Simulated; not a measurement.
LaCo2B2: single point with PBE

The system is LaCo2B2.

```
La Co B
1.0
    -1.80930    1.80930    5.11150
     1.80930   -1.80930    5.11150
     1.80930    1.80930   -5.11150
La Co B
1 2 2
Direct
  0.00000 0.00000 0.00000
  0.25000 0.75000 0.50000
  0.75000 0.25000 0.50000
  0.62500 0.62500 0.00000
  0.37500 0.37500 0.00000
```

```json
{
 "Program": "unnamed code",
 "Task": "single point",
 "Functional": "PBE",
 "Potentials or basis": "built-in PAW",
 "Cutoff": "420 eV (not typed: the program's choice for these potentials)",
 "k mesh": "10 × 10 × 10",
 "Occupations": "fermi-dirac, width 0.05 eV",
 "Spin": "collinear spin, ferromagnetic start",
 "Starting moments": "[0.0, 2.0, 2.0, 0.0, 0.0] μB"
}
```

- Pressure: -10.5 GPa
- Largest force: 2.676 eV/Å
- Band gap on the k mesh: none (metal or under the smearing width)
- Net moment: 0.00 μB per cell
- Absolute moment: 0.00 μB per cell

Forces on the atoms (eV/Å):
```
La   0.000  0.000  0.000
Co   0.000  0.000  0.000
Co   0.000  0.000  0.000
B    0.000  0.000  2.676
B    0.000  0.000 -2.676
```

Stress tensor (GPa, compression positive):
```
 -7.38   0.00   0.00
  0.00  -7.38   0.00
  0.00   0.00 -16.64
```

Levels at points of the mesh, in eV from the Fermi level:
Spin up:
| k point | band 23 | band 24 | band 25 | band 26 | band 27 | band 28 | band 29 | band 30 |
| --- | --- | --- | --- | --- | --- | --- | --- | --- |
| (0.00, 0.00, 0.00) | -0.93 | -0.19 | -0.02 | -0.02 | 0.05 | 0.66 | 2.31 | 2.31 |
| (0.00, 0.00, -0.50) | -1.03 | -0.76 | -0.34 | -0.34 | 0.56 | 1.11 | 1.45 | 1.92 |
| (0.00, -0.50, 0.00) | -1.00 | -0.90 | -0.87 | -0.61 | 0.87 | 1.64 | 1.75 | 2.37 |
| (-0.50, -0.50, -0.50) | -0.25 | 0.05 | 0.66 | 0.76 | 0.76 | 1.25 | 2.20 | 2.66 |
Spin down:
| k point | band 24 | band 25 | band 26 | band 27 | band 28 | band 29 |
| --- | --- | --- | --- | --- | --- | --- |
| (0.00, 0.00, 0.00) | -0.19 | -0.02 | -0.02 | 0.05 | 0.66 | 2.31 |
| (0.00, 0.00, -0.50) | -0.76 | -0.34 | -0.34 | 0.56 | 1.11 | 1.45 |
| (0.00, -0.50, 0.00) | -0.90 | -0.87 | -0.61 | 0.87 | 1.64 | 1.75 |
| (-0.50, -0.50, -0.50) | 0.05 | 0.66 | 0.76 | 0.76 | 1.25 | 2.20 |

Wall time 56 s on 2 threads of Arm Neoverse V1, with other jobs on the host, peak memory 0.63 GiB.

Caveat: the starting moments collapsed, and a magnetic state may lie lower; the cell's inner coordinates are idealised or old, which leaves forces on the atoms; the starting moments weren't kept. The run has no spin-orbit coupling, so splittings on La are missing.
